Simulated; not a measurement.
**AgI: response to strain**

Aim: deform AgI (equal xx and yy strain of +1 %) and compute stress, forces and field gradients with LAPW, PAW and all-electron datasets made for the crystal.

Program: an electronic-structure code. Level of theory: DFT LDA, scalar-relativistic. These are calculated values, not measurements.

## (1) The starting structure

It takes space group P4/nmm (No. 129, tetragonal). The conventional cell has a = 4.580 Å, b = 4.580 Å, c = 6.000 Å, α = 90.00°, β = 90.00°, γ = 90.00°. Ag (site symmetry -4m2) is surrounded by 4 I at 2.91 Å and 4 Ag at 3.24 Å. I (site symmetry 4mm) is surrounded by 4 Ag at 2.91 Å.

As a file:

```
Ag I
1.0
     4.58000    0.00000    0.00000
     0.00000    4.58000    0.00000
     0.00000    0.00000    6.00000
Ag I
2 2
Direct
  0.00000 0.00000 0.00000
  0.50000 0.50000 0.00000
  0.50000 0.00000 0.30000
  0.00000 0.50000 0.70000
```

Atoms are numbered in the order of the input: Ag1, Ag2, I3, I4.

## (2) The deformed structure

Space group P4/nmm before, P4/nmm after.

## (3) LAPW, all electrons

The input, input.yaml:

```yaml
crystal:
  lattice:
    - [4.6258, 0.0, 0.0]
    - [0.0, 4.6258, 0.0]
    - [0.0, 0.0, 6.0]
  atoms:
    - { symbol: Ag, position: [0.0, 0.0, 0.0] }
    - { symbol: Ag, position: [0.5, 0.5, 0.0] }
    - { symbol: I, position: [0.5, 0.0, 0.3] }
    - { symbol: I, position: [0.0, 0.5, 0.7] }
kpoints:
  mp_grid: { grid: [6, 6, 5] }
  band_path:
    path:
      - [0.0, 0.0, 0.0]
      - [0.0, 0.5, 0.0]
      - [0.5, 0.5, 0.0]
      - [0.0, 0.0, 0.0]
      - [0.0, 0.0, 0.5]
      - [0.0, 0.5, 0.5]
      - [0.5, 0.5, 0.5]
      - [0.0, 0.0, 0.5]
      - [0.0, 0.5, 0.0]
    npoints: 5
scf:
  occupations: { method: fermi_dirac, width: 0.02 }
hamiltonian:
  xc: lda
  pseudopotentials: { kind: all_electron, lapw: { basis_error: 0.001 } }
output:
  forces: true
  stress: true
  eigenvalues: true
```

Started as:

```bash
$ dft run input.yaml --threads 1 --pin off --max-ram 4096MiB --backend cpu --events-out ev --progress --plain --runs-dir out
```

The log of the run (excerpt; [...] marks lines left out):

```text
LAPW: plane waves up to 7.669 Å⁻¹, error target 1.0e-3 eV per atom; small_component_spin mean_spin; Ag in spheres of 1.489 Å, 19 of its electrons in bands, Dirac shells []; I in spheres of 1.442 Å, 25 of its electrons in bands, Dirac shells []
[...]
Pseudopotentials: kind: all_electron
Pseudopotential: Ag, LAPW, valence charge 19, Koelling and Harmon's equation, gaussian nucleus
Pseudopotential: I, LAPW, valence charge 25, Koelling and Harmon's equation, gaussian nucleus
Functional definition: SPW92
[...]
Crystal: 4 atoms, lattice volume = 128.388 Å³
Basis set: ecut = 224.05110641916082 eV, 1007 PW (Γ), exchange–correlation at level 2
Bands: 53, of which v1, the nominal top of the filled ones, is band 44 counted from 1 (43 counted from 0)
Symmetry: 16 space group operations
Space group: P4/nmm (ITA 129), of the structure as read, at distance tolerance 5.0e-5 Å
k-points: 30 of 180
[...]
SCF iter   1: F=—  HF=-676018.683117 eV  |F-HF|=—  |Δ(HF+E_count)|=         —  Δρ=1.01e-2  dr2=2.35e-1  ethr=2.65e-4  ⟨swp⟩=3.0  Hψ=10480  notcnv=0
[...]
the basis was enlarged: its passes take 63.0 KiB over the memory plan, 1 of 1 planned eigensolver slots
[...]
SCF iter   9: F=-676018.445606 eV  HF=-676018.445606 eV  |F-HF|=3.38e-8  |Δ(HF+E_count)|=   8.85e-8  Δρ=3.72e-6  dr2=3.85e-8  ethr=2.47e-10  ⟨swp⟩=2.6  Hψ=4646  notcnv=0
[...]
NSCF: frozen V_eff on 41 k-points
SCF converged after 9 iterations
Free energy (F): -676018.445606 eV
[...]
E sigma→0 (E₀):  -676018.445606 eV
Fermi energy:    9.118726 eV
[...]
--- Forces (eV/Å), atoms counted from 1 ---
  atom   1  Ag    -0.00000000     0.00000000     0.00000000
  atom   2  Ag     0.00000000     0.00000000    -0.00000000
  atom   3  I      0.00000000     0.00000000    -0.77151200
  atom   4  I      0.00000000     0.00000000     0.77151200
[...]
--- Stress (GPa, compression-positive) ---
       -4.758348       0.000000      -0.000000
        0.000000      -4.758348       0.000000
       -0.000000       0.000000      -3.994258
  P = ⅓ Tr σ = -4.5037 GPa (-45.037 kbar)
--- Band table (eV; the first three rows and the last of 30) ---
[...]
```

Run time: 68 s. Hardware: 1 thread of Arm Neoverse V1, shared host; peak memory 0.48 GiB.

Read from it: pressure -4.50 GPa; gap 1.08 eV, direct at Γ; largest force 0.772 eV/Å.

## (4) Frozen-core PAW

The input, input.yaml:

```yaml
crystal:
  lattice:
    - [4.6258, 0.0, 0.0]
    - [0.0, 4.6258, 0.0]
    - [0.0, 0.0, 6.0]
  atoms:
    - { symbol: Ag, position: [0.0, 0.0, 0.0] }
    - { symbol: Ag, position: [0.5, 0.5, 0.0] }
    - { symbol: I, position: [0.5, 0.0, 0.3] }
    - { symbol: I, position: [0.0, 0.5, 0.7] }
kpoints:
  mp_grid: { grid: [6, 6, 5] }
scf:
  occupations: { method: fermi_dirac, width: 0.02 }
hamiltonian:
  xc: lda
  pseudopotentials: { kind: paw }
output:
  forces: true
  stress: true
  eigenvalues: true
  efg: { contact_densities: true }
  write_density: true
  write_potential: true
  elf: true
  volumetric_format: npy
```

Started as:

```bash
$ dft run input.yaml --threads 1 --pin off --max-ram 4096MiB --backend cpu --events-out ev --progress --plain --runs-dir out
```

The log of the run:

```text
Ag, I: output.efg is read without spin–orbit coupling, which moves field gradients at and beside such atoms by some per cent and up to a factor of two; PAW files take it under magnetization.noncollinear and magnetization.spin_orbit
Engine: dft
Pseudopotentials: kind: paw
Pseudopotential: Ag, paw, valence charge 19, recommended cutoff 420 eV (normal)
Pseudopotential: I, paw, valence charge 17, recommended cutoff 420 eV (normal)
[... 1 set-up line as earlier in the session ...]
  exchange = slater_x
  correlation = pw_c
Crystal: 4 atoms, lattice volume = 128.388 Å³
Basis set: ecut = 420 eV, 2509 PW (Γ)
Bands: 44, of which v1, the nominal top of the filled ones, is band 36 counted from 1 (35 counted from 0)
[... 2 set-up lines as earlier in the session ...]
k-points: 30 of 180
Non-local potential: Ag, projectors of the file, l = 0: 3, l = 1: 2, l = 2: 2, l = 3: 1
Non-local potential: I, projectors of the file, l = 0: 2, l = 1: 2, l = 2: 2, l = 3: 2
PAW form: soft (Blöchl's): semilocal exchange-correlation on the pseudo side does not see the compensation charge
PAW frozen core: Ag, regenerated for the run's functional, and the local potential with it (the file was generated under x = pbe(κ = 0.804, μ = 0.2195149727645171), c = pbe(β = 0.06672455060314922))
PAW frozen core: I, regenerated for the run's functional, and the local potential with it (the file was generated under x = pbe(κ = 0.804, μ = 0.2195149727645171), c = pbe(β = 0.06672455060314922))
PAW one-centre angular grid: Ag, 590 points (default); XC on 64 Gauss nodes
PAW one-centre angular grid: I, 590 points (default); XC on 64 Gauss nodes
Initial density: superposition of atomic densities (neutral atoms: chi_scale 0, normalization atom), corrected by the library's trained network
Initial wavefunctions: pseudopotential atomic-orbital guess
Functional: x = slater, c = lda
SCF iter   1: F=—  HF=-29628.384756 eV  |F-HF|=—  |Δ(HF+E_count)|=         —  Δρ=7.35e-3  dr2=5.51e-2  ethr=1.77e-3  ⟨swp⟩=8.0  Hψ=5715  notcnv=0  defer=2
preconditioner: auto → Resta (q_TF=auto, 2.478 Å⁻¹)  ε∞=5.3  [insulator: Δε(μ)=1.013 eV  Ē_g=9.434 eV  σ=0.020 eV  W_gap=1.00  n_scr=28 (ndim 8)  ℏωp=19.7 eV  f_vac=0.150  D(μ)=0.00/eV (n_scr^D=0)  ε∞_Penn≈5.3]
SCF iter   2: F=—  HF=-29628.369925 eV  |F-HF|=—  |Δ(HF+E_count)|=   1.48e-2  Δρ=2.81e-3  dr2=7.64e-3  ethr=7.66e-5  ⟨swp⟩=2.1  Hψ=2192  notcnv=0  defer=84
SCF iter   3: F=—  HF=-29628.368293 eV  |F-HF|=—  |Δ(HF+E_count)|=   1.63e-3  Δρ=1.19e-3  dr2=1.52e-3  ethr=1.06e-5  ⟨swp⟩=2.0  Hψ=1412  notcnv=0  defer=84
SCF iter   4: F=—  HF=-29628.368056 eV  |F-HF|=—  |Δ(HF+E_count)|=   2.37e-4  Δρ=2.08e-4  dr2=7.70e-5  ethr=2.12e-6  ⟨swp⟩=2.0  Hψ=1683  notcnv=0  defer=84
SCF iter   5: F=—  HF=-29628.368064 eV  |F-HF|=—  |Δ(HF+E_count)|=   8.16e-6  Δρ=6.23e-5  dr2=9.26e-6  ethr=1.07e-7  ⟨swp⟩=1.3  Hψ=1352  notcnv=0  defer=84
SCF iter   6: F=—  HF=-29628.368067 eV  |F-HF|=—  |Δ(HF+E_count)|=   3.02e-6  Δρ=1.71e-5  dr2=6.24e-7  ethr=1.29e-8  ⟨swp⟩=2.3  Hψ=1761  notcnv=0  defer=84
SCF iter   7: F=-29628.368067 eV  HF=-29628.368067 eV  |F-HF|=1.02e-8  |Δ(HF+E_count)|=   3.56e-7  Δρ=4.82e-6  dr2=4.19e-8  ethr=1.39e-10  ⟨swp⟩=14.9  Hψ=9327  notcnv=0
SCF 1 converged in 7 iterations: F = -29628.368067 eV  dr2 = 4.19e-8
SCF converged after 7 iterations
Free energy (F): -29628.368067 eV
Harris-Foulkes:  -29628.368067 eV  (|F-HF|=1.02e-8)
Internal energy: -29628.368067 eV  (E = F + TS)
E sigma→0 (E₀):  -29628.368067 eV
Fermi energy:    7.724588 eV
--- Per-component energies (eV) ---
  E_band       = -1522.681537
  E_kinetic    = 1433.055519
  E_local      = -10957.596417  (includes V_loc(G=0)·N_el)
  E_nonlocal   = 6.165344
  E_hartree    = 5194.186719
  E_xc         = -617.772790
  E_vxc        = -721.067827  (∫ρ·V_xc dr)
  E_paw        = -16864.435110  (= ΣΔE_a)
  E_vpaw       = -1671.610284  (= ΣTr[D̂ρ^β])
  E_aug_tail   = 0.000691  (compensation charges beyond the density's cutoff)
  E_ewald      = -7824.984068
  E_core_change = 3.012045  (= ΣΔE_core)
  E_smearing   = -0.000000  (= −TS)
  E_closure    = 0.000000  (closes the sum)
  Σ components = -29628.368067   (vs F -29628.368067, Δ=0.00e0)
--- Forces (eV/Å), atoms counted from 1 ---
  atom   1  Ag    -0.00000000     0.00000000     0.00000000
  atom   2  Ag     0.00000000     0.00000000    -0.00000000
  atom   3  I      0.00000000     0.00000000    -0.77283870
  atom   4  I     -0.00000000     0.00000000     0.77283870
  max |Σ_I F_I| component: 1.56e-19 eV/Å
--- Stress (GPa, compression-positive) ---
       -4.763422       0.000000      -0.000000
        0.000000      -4.763422       0.000000
       -0.000000       0.000000      -4.003863
  P = ⅓ Tr σ = -4.5102 GPa (-45.102 kbar)
--- PAW observables at the nuclei: V_zz in 10²¹ V/m², potentials from the cell's mean, atoms counted from 1 ---
  atom   1  Ag V_zz =    -0.493142   η = 0.0000   by run symmetry: allowed
            electrostatic potential = -7474.418502 V   contact ρ = 944506.271824 e/Å³
  atom   2  Ag V_zz =    -0.493142   η = 0.0000   by run symmetry: allowed
            electrostatic potential = -7474.418502 V   contact ρ = 944506.271824 e/Å³
  atom   3  I  V_zz =   +10.184656   η = 0.0000   by run symmetry: allowed
            electrostatic potential = -8888.184599 V   contact ρ = 1597666.904610 e/Å³
  atom   4  I  V_zz =   +10.184656   η = 0.0000   by run symmetry: allowed
            electrostatic potential = -8888.184599 V   contact ρ = 1597666.904610 e/Å³
--- Band table (eV; the first three rows and the last of 30) ---
  k-point 0: bands = ["-83.2167", "-83.2151", "-46.8062", "-46.8062", "-46.7888", "-46.7888", "-46.7836", "-46.7806", "-37.4128", "-37.4125", "-37.4060", "-37.4060", "-37.4054", "-37.4054", "-37.3800", "-37.3795", "-37.3784", "-37.3778", "-5.5489", "-4.9500", "2.5670", "3.1378", "3.1775", "3.1775", "3.3715", "3.8030", "3.8030", "4.3432", "4.5582", "4.6054", "4.9616", "5.3350", "5.3350", "6.4501", "7.1782", "7.1782", "8.2567", "10.3507", "11.1629", "12.3893", "12.3893", "13.3679", "15.9073", "16.2537"]
  k-point 1: bands = ["-83.2167", "-83.2151", "-46.8062", "-46.8062", "-46.7888", "-46.7888", "-46.7836", "-46.7806", "-37.4128", "-37.4126", "-37.4060", "-37.4060", "-37.4054", "-37.4054", "-37.3799", "-37.3796", "-37.3784", "-37.3778", "-5.5018", "-5.0023", "2.5927", "3.0717", "3.1160", "3.1160", "3.3718", "3.8560", "3.8560", "4.3520", "4.5581", "4.5915", "4.9616", "5.4703", "5.4703", "6.2740", "6.9906", "6.9906", "8.8296", "10.4574", "11.2516", "12.5549", "12.5549", "12.7227", "15.3154", "16.6162"]
  k-point 2: bands = ["-83.2167", "-83.2151", "-46.8062", "-46.8062", "-46.7888", "-46.7888", "-46.7836", "-46.7806", "-37.4128", "-37.4126", "-37.4060", "-37.4060", "-37.4054", "-37.4054", "-37.3798", "-37.3797", "-37.3784", "-37.3778", "-5.3915", "-5.1210", "2.6788", "2.9213", "3.0356", "3.0356", "3.3722", "3.9194", "3.9194", "4.3663", "4.5514", "4.5581", "4.9616", "5.8050", "5.8050", "6.1261", "6.5792", "6.5792", "9.9480", "10.7306", "11.1718", "11.9025", "12.8813", "12.8813", "14.1349", "15.6925"]
  k-point 29: bands = ["-83.2159", "-83.2159", "-46.8078", "-46.8078", "-46.7873", "-46.7873", "-46.7821", "-46.7821", "-37.4126", "-37.4126", "-37.4061", "-37.4061", "-37.4054", "-37.4054", "-37.3795", "-37.3795", "-37.3781", "-37.3781", "-5.0687", "-5.0687", "2.9331", "2.9331", "3.5477", "3.5477", "3.6548", "3.6548", "3.9041", "3.9041", "4.3776", "4.3776", "4.7873", "4.7873", "4.9599", "4.9599", "5.5656", "5.5656", "11.4013", "11.4013", "11.9073", "11.9073", "14.7361", "14.7361", "14.8580", "14.8580"]
```

Wall time 16 s (1 thread of Arm Neoverse V1, shared host); peak memory 0.49 GiB.

This run gives: pressure -4.51 GPa; gap on the k mesh 1.08 eV; largest force 0.773 eV/Å; Vzz Ag1 -0.49 (η = 0.00), I3 10.18 (η = 0.00) (10²¹ V/m²).

Density in a lattice plane of the grid's cell (edges 4.63 and 6.00 Å, at 0.000 of the third edge), which holds Ag and I.

Ten even steps from ' ' (0.01 e/Å³) to '@' (21.16 e/Å³):
```
##++::                          ::++
::::..                          ..::
                                    
                                    
                                    
                                    
                                    
                                    
                                    
                                    
                                    
                ......              
              ::==**==::            
              --##@@##--            
              ::==**==::            
                ......              
                                    
::::..                          ..::
##++::                          ::++
@@##--..                      ..--##
```
Columns run along the first of these edges and rows up along the second, over one cell in 18 and 20 even steps from the bottom left corner. Atoms in the plane (fractional): Ag at (0.00, 0.00), I at (0.50, 0.30).

ELF in the same plane.

Ten even steps from '0' (0.01) to '9' (0.87):
```
876421110001112467
665321100000112356
333211000000011233
111110000000001111
111000000000000011
000000000000000000
000000000100000000
000000124442100000
000012577877521000
000136888888863100
001368887778886310
002588776567788520
002687753235778620
012587642924678521
111477642224677411
111257765456775211
332125766666752123
664212566666521246
876421245554212467
987521112221112578
```
Columns run along the first of these edges and rows up along the second, over one cell in 18 and 20 even steps from the bottom left corner. Atoms in the plane (fractional): Ag at (0.00, 0.00), I at (0.50, 0.30).

Both are smooth fields of the valence electrons: close to the nuclei they are not physical.

The highest ELF values outside the cores: 0.77 beside I, off the lines to its neighbours, 1.4 Å from I.

[end of part 1 of 2]
